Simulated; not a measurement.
A relaxation computed with an electronic-structure code, from input to last step.

```yaml
crystal:
  lattice:
    - [-2.8299256776, -5.6598513551, 2.8299256776]
    - [-5.6598513551, -2.8299256776, -2.8299256776]
    - [2.8299256776, -5.6598513551, -2.8299256776]
  atoms:
    - { symbol: Ga, position: [0.1666666667, 0.6666666667, 0.5] }
    - { symbol: Ga, position: [0.8333333333, 0.3333333333, 0.5] }
    - { symbol: Ga, position: [0.5, 0.0, 0.5] }
    - { symbol: Ga, position: [0.6666666667, 0.6666666667, 1.0] }
    - { symbol: Ga, position: [0.3333333333, 0.3333333333, 1.0] }
    - { symbol: Ga, position: [0.0, 0.0, 1.0] }
    - { symbol: "N", position: [0.2916666667, 0.6666666667, 0.125] }
    - { symbol: Sb, position: [0.9583333333, 0.3333333333, 0.125] }
    - { symbol: Sb, position: [0.625, 1.0, 0.125] }
    - { symbol: Sb, position: [0.7916666667, 0.6666666667, 0.625] }
    - { symbol: Sb, position: [0.4583333333, 0.3333333333, 0.625] }
    - { symbol: "N", position: [0.125, 1.0, 0.625] }
basis:
  ecutwfc: 420
kpoints:
  mp_grid: { grid: [8, 8, 6] }
hamiltonian:
  xc: pbe
scf:
  occupations: { method: gaussian, width: 0.1 }
output:
  forces: true
  stress: true
  eigenvalues: true
relax:
  adjacent_minimum: "off"
  f_tol: 0.015
  max_steps: 60
  cell: { stress_tol: 0.15 }
```

```bash
dft run input.yaml --threads 2 --pin off --max-ram 5120MiB --backend cpu --events-out ev --progress --plain --runs-dir out
```

Method: DFT PBE, scalar-relativistic, plane waves, PAW.

Of 10 frames 10 are shown, positions in Å and forces in eV/Å; the SCF threshold varies from step to step. Steps run on the plane waves of an earlier cell, with a Pulay correction in the pressure. The basis is chosen afresh for the last frame, the zero of the energies, and at times for earlier ones too; energy and pressure step there, also at an unchanged geometry.

```xyz
12
Lattice="-2.8299 -5.6599 2.8299 -5.6599 -2.8299 -2.8299 2.8299 -5.6599 -2.8299" Properties=species:S:1:pos:R:3:forces:R:3 pbc="T T T" step=1 free_energy_over_end_meV_per_atom=567.25 pressure_GPa=7.44
Ga   -2.8299   -5.6599   -2.8299   -4.3143   -0.0667    0.0081
Ga   -2.8299   -8.4898    0.0000    2.0739   -2.0009    2.1301
Ga    0.0000   -5.6599    0.0000    2.0949    2.0924   -2.0613
Ga   -2.8299  -11.3197   -2.8299    2.0613    2.0924   -2.0949
Ga    0.0000   -8.4898   -2.8299   -2.1301   -2.0009   -2.0739
Ga    2.8299   -5.6599   -2.8299   -0.0081   -0.0667    4.3143
N    -4.2449   -4.2449   -1.4150   -0.0673    0.0262   -0.0306
Sb   -4.2449   -7.0748    1.4150    0.1083   -0.1907    0.1163
Sb   -7.0748   -7.0748   -1.4150    0.1447    0.1397   -0.1222
Sb   -4.2449   -9.9047   -1.4150    0.1222    0.1397   -0.1447
Sb   -1.4150   -7.0748   -1.4150   -0.1163   -0.1907   -0.1083
N    -4.2449   -7.0748   -4.2449    0.0306    0.0262    0.0673
12
Lattice="-2.8498 -5.7111 2.8498 -5.7067 -2.8555 -2.8569 2.8622 -5.7235 -2.8622" Properties=species:S:1:pos:R:3:forces:R:3 pbc="T T T" step=2 free_energy_over_end_meV_per_atom=263.75 pressure_GPa=0.98
Ga   -3.0450   -5.7169   -2.8630   -2.4632   -0.1097   -0.0904
Ga   -2.7493   -8.6677    0.0923    1.5876   -1.4578    1.6224
Ga    0.0997   -5.6222   -0.1055    1.5726    1.5305   -1.5907
Ga   -2.7429  -11.3395   -2.9605    1.5907    1.5305   -1.5726
Ga   -0.0908   -8.6739   -2.9612   -1.6224   -1.4578   -1.5876
Ga    2.8644   -5.7230   -2.6655    0.0904   -0.1097    2.4632
N    -4.2839   -4.2839   -1.4418   -0.3845    0.0707    0.1683
Sb   -4.2588   -7.1422    1.4377    0.1866    0.0251    0.2228
Sb   -7.1292   -7.1402   -1.4338   -0.1001   -0.0587    0.0665
Sb   -4.2715  -10.0019   -1.4383   -0.0665   -0.0587    0.1001
Sb   -1.4362   -7.1483   -1.4518   -0.2228    0.0251   -0.1866
N    -4.2635   -7.1456   -4.2836   -0.1683    0.0707    0.3845
12
Lattice="-2.8392 -5.6545 2.8392 -5.6730 -2.8273 -2.8338 2.8483 -5.6637 -2.8483" Properties=species:S:1:pos:R:3:forces:R:3 pbc="T T T" step=3 free_energy_over_end_meV_per_atom=71.01 pressure_GPa=-0.38
Ga   -3.1780   -5.6669   -2.8518   -1.2663   -0.1706   -0.0759
Ga   -2.6216   -8.6837    0.2162    0.9409   -0.7707    0.9553
Ga    0.2090   -5.4575   -0.2141    0.8335    0.7589   -0.7767
Ga   -2.6169  -11.1166   -3.0492    0.7767    0.7589   -0.8335
Ga   -0.2081   -8.6883   -3.0578   -0.9553   -0.7707   -0.9409
Ga    2.8599   -5.6715   -2.5013    0.0759   -0.1706    1.2663
N    -4.3052   -4.2342   -1.4147   -0.3946    0.1954   -0.0990
Sb   -4.2277   -7.0677    1.4532    0.1090   -0.0669    0.1969
Sb   -7.1023   -7.0751   -1.4139   -0.0496    0.0540   -0.0278
Sb   -4.2510   -9.9070   -1.4109    0.0278    0.0540    0.0496
Sb   -1.4450   -7.0723   -1.4517   -0.1969   -0.0669   -0.1090
N    -4.2502   -7.0660   -4.2080    0.0990    0.1954    0.3946
12
Lattice="-2.8417 -5.5758 2.8417 -5.6324 -2.7879 -2.7907 2.8345 -5.5686 -2.8345" Properties=species:S:1:pos:R:3:forces:R:3 pbc="T T T" step=4 free_energy_over_end_meV_per_atom=15.80 pressure_GPa=1.16
Ga   -3.2654   -5.5967   -2.8325   -0.0957    0.1206    0.1613
Ga   -2.4972   -8.6326    0.3650   -0.0880    0.2372   -0.2309
Ga    0.2905   -5.2981   -0.2760   -0.3220   -0.4497    0.3376
Ga   -2.5353  -10.8703   -3.0946   -0.3376   -0.4497    0.3220
Ga   -0.3346   -8.6290   -3.1486    0.2309    0.2372    0.0880
Ga    2.8629   -5.5931   -2.3804   -0.1613    0.1206    0.0957
N    -4.3512   -4.1486   -1.4156   -0.0481    0.0593   -0.8449
Sb   -4.2158   -6.9815    1.4931   -0.0116   -0.0186    0.0453
Sb   -7.0938   -6.9655   -1.3895   -0.0685    0.0511   -0.1021
Sb   -4.2125   -9.7498   -1.3428    0.1021    0.0511    0.0685
Sb   -1.4626   -6.9779   -1.4300   -0.0453   -0.0186    0.0116
N    -4.1864   -6.9329   -4.0853    0.8449    0.0593    0.0481
12
Lattice="-2.8823 -5.5467 2.8823 -5.7059 -2.7733 -2.8236 2.8012 -5.4656 -2.8012" Properties=species:S:1:pos:R:3:forces:R:3 pbc="T T T" step=5 free_energy_over_end_meV_per_atom=2.36 pressure_GPa=0.03
Ga   -3.3306   -5.5008   -2.7926   -0.1282    0.2469    0.1752
Ga   -2.4870   -8.5216    0.4541    0.0341   -0.0180    0.0807
Ga    0.3000   -5.2979   -0.1679    0.0425    0.1011   -0.0514
Ga   -2.7158  -10.8040   -3.1026    0.0514    0.1011   -0.0425
Ga   -0.4555   -8.4810   -3.1980   -0.0807   -0.0180   -0.0341
Ga    2.7912   -5.4602   -2.3544   -0.1752    0.2469    0.1282
N    -4.4708   -4.1257   -1.5244    0.0534   -0.2308   -0.0145
Sb   -4.2962   -6.9184    1.5208   -0.0225   -0.0857   -0.1179
Sb   -7.2954   -6.9237   -1.4720    0.1395   -0.0136    0.0468
Sb   -4.2353   -9.6565   -1.2131   -0.0468   -0.0136   -0.1395
Sb   -1.5221   -6.8778   -1.3887    0.1179   -0.0857    0.0225
N    -4.1829   -6.8585   -4.0377    0.0145   -0.2308   -0.0534
12
Lattice="-2.9056 -5.5100 2.9056 -5.7049 -2.7550 -2.7993 2.8209 -5.4254 -2.8209" Properties=species:S:1:pos:R:3:forces:R:3 pbc="T T T" step=6 free_energy_over_end_meV_per_atom=1.24 pressure_GPa=0.04
Ga   -3.3366   -5.4305   -2.7327    0.0679   -0.0734   -0.0206
Ga   -2.4783   -8.4803    0.4814    0.0244    0.0013   -0.1161
Ga    0.2898   -5.2178   -0.1665    0.0524   -0.1434   -0.0161
Ga   -2.7105  -10.6855   -3.0822    0.0161   -0.1434   -0.0524
Ga   -0.4529   -8.4379   -3.2198    0.1161    0.0013   -0.0244
Ga    2.7613   -5.3881   -2.3614    0.0206   -0.0734   -0.0679
N    -4.4699   -4.1332   -1.5336   -0.1347    0.1184    0.0869
Sb   -4.3162   -6.9031    1.5141   -0.0159    0.0833    0.0881
Sb   -7.2968   -6.8691   -1.4193   -0.0060    0.0138   -0.0340
Sb   -4.2571   -9.5818   -1.2005    0.0340    0.0138    0.0060
Sb   -1.4856   -6.8608   -1.3819   -0.0881    0.0833    0.0159
N    -4.1428   -6.8459   -4.0274   -0.0869    0.1184    0.1347
12
Lattice="-2.8974 -5.5372 2.8974 -5.7132 -2.7686 -2.8158 2.7988 -5.4386 -2.7988" Properties=species:S:1:pos:R:3:forces:R:3 pbc="T T T" step=7 free_energy_over_end_meV_per_atom=-0.17 pressure_GPa=-0.04
Ga   -3.3519   -5.4520   -2.7403   -0.0078    0.0257   -0.0040
Ga   -2.4867   -8.5109    0.4723   -0.0121    0.0075   -0.0015
Ga    0.2978   -5.2667   -0.1640   -0.0111   -0.0120    0.0039
Ga   -2.7283  -10.7546   -3.0915   -0.0039   -0.0120    0.0111
Ga   -0.4672   -8.4616   -3.2044    0.0015    0.0075    0.0121
Ga    2.7454   -5.4027   -2.3392    0.0040    0.0257    0.0078
N    -4.4867   -4.1327   -1.5312   -0.0174   -0.0054    0.0122
Sb   -4.3156   -6.9189    1.5172    0.0199   -0.0090   -0.0070
Sb   -7.3034   -6.9102   -1.4465    0.0092   -0.0069   -0.0228
Sb   -4.2616   -9.6295   -1.2036    0.0228   -0.0069   -0.0092
Sb   -1.5121   -6.8696   -1.3755    0.0070   -0.0090   -0.0199
N    -4.1769   -6.8520   -4.0202   -0.0122   -0.0054    0.0174
12
Lattice="-2.8924 -5.5388 2.8924 -5.7057 -2.7694 -2.8133 2.8022 -5.4486 -2.8022" Properties=species:S:1:pos:R:3:forces:R:3 pbc="T T T" step=8 free_energy_over_end_meV_per_atom=-0.21 pressure_GPa=-0.03
Ga   -3.3492   -5.4516   -2.7398   -0.0074    0.0167   -0.0095
Ga   -2.4752   -8.5181    0.4630   -0.0083    0.0047    0.0059
Ga    0.2967   -5.2763   -0.1691   -0.0089   -0.0085   -0.0038
Ga   -2.7156  -10.7700   -3.0913    0.0038   -0.0085    0.0089
Ga   -0.4554   -8.4730   -3.2118   -0.0059    0.0047    0.0083
Ga    2.7475   -5.4065   -2.3377    0.0095    0.0167    0.0074
N    -4.4838   -4.1347   -1.5302    0.0139    0.0013    0.0242
Sb   -4.2973   -6.9235    1.5165   -0.0120   -0.0023   -0.0297
Sb   -7.2910   -6.9138   -1.4476    0.0009   -0.0119   -0.0089
Sb   -4.2504   -9.6381   -1.2092    0.0089   -0.0119   -0.0009
Sb   -1.5089   -6.8784   -1.3897    0.0297   -0.0023    0.0120
N    -4.1678   -6.8591   -4.0164   -0.0242    0.0013   -0.0139
12
Lattice="-2.8933 -5.5331 2.8933 -5.7084 -2.7666 -2.8151 2.8026 -5.4424 -2.8026" Properties=species:S:1:pos:R:3:forces:R:3 pbc="T T T" step=9 free_energy_over_end_meV_per_atom=-0.25 pressure_GPa=0.00
Ga   -3.3517   -5.4436   -2.7420   -0.0037    0.0052   -0.0023
Ga   -2.4793   -8.5077    0.4632   -0.0013    0.0020    0.0023
Ga    0.2980   -5.2731   -0.1690    0.0063   -0.0037   -0.0013
Ga   -2.7175  -10.7608   -3.0938    0.0013   -0.0037   -0.0063
Ga   -0.4564   -8.4624   -3.2098   -0.0023    0.0020    0.0013
Ga    2.7488   -5.3982   -2.3374    0.0023    0.0052    0.0037
N    -4.4849   -4.1289   -1.5281    0.0001   -0.0004    0.0013
Sb   -4.3010   -6.9147    1.5151   -0.0001   -0.0047   -0.0026
Sb   -7.2934   -6.9103   -1.4516    0.0010    0.0015    0.0048
Sb   -4.2500   -9.6315   -1.2107   -0.0048    0.0015   -0.0010
Sb   -1.5083   -6.8694   -1.3881    0.0026   -0.0047    0.0001
N    -4.1735   -6.8501   -4.0193   -0.0013   -0.0004   -0.0001
12
Lattice="-2.8933 -5.5331 2.8933 -5.7084 -2.7666 -2.8151 2.8026 -5.4424 -2.8026" Properties=species:S:1:pos:R:3:forces:R:3 pbc="T T T" step=10 free_energy_over_end_meV_per_atom=0.00 pressure_GPa=-0.01
Ga   -3.3517   -5.4436   -2.7420   -0.0036    0.0052   -0.0023
Ga   -2.4793   -8.5077    0.4632   -0.0013    0.0021    0.0023
Ga    0.2980   -5.2731   -0.1690    0.0062   -0.0038   -0.0013
Ga   -2.7175  -10.7608   -3.0938    0.0013   -0.0038   -0.0062
Ga   -0.4564   -8.4624   -3.2098   -0.0023    0.0021    0.0013
Ga    2.7488   -5.3982   -2.3374    0.0023    0.0052    0.0036
N    -4.4849   -4.1289   -1.5281    0.0002   -0.0003    0.0015
Sb   -4.3010   -6.9147    1.5151   -0.0001   -0.0047   -0.0026
Sb   -7.2934   -6.9103   -1.4516    0.0010    0.0015    0.0048
Sb   -4.2500   -9.6315   -1.2107   -0.0048    0.0015   -0.0010
Sb   -1.5083   -6.8694   -1.3881    0.0026   -0.0047    0.0001
N    -4.1735   -6.8501   -4.0193   -0.0015   -0.0003   -0.0002
```

It took 10 min on 2 threads of AMD EPYC 9R45 96-Core Processor (Zen 5) (shared host), peak memory 2 GiB.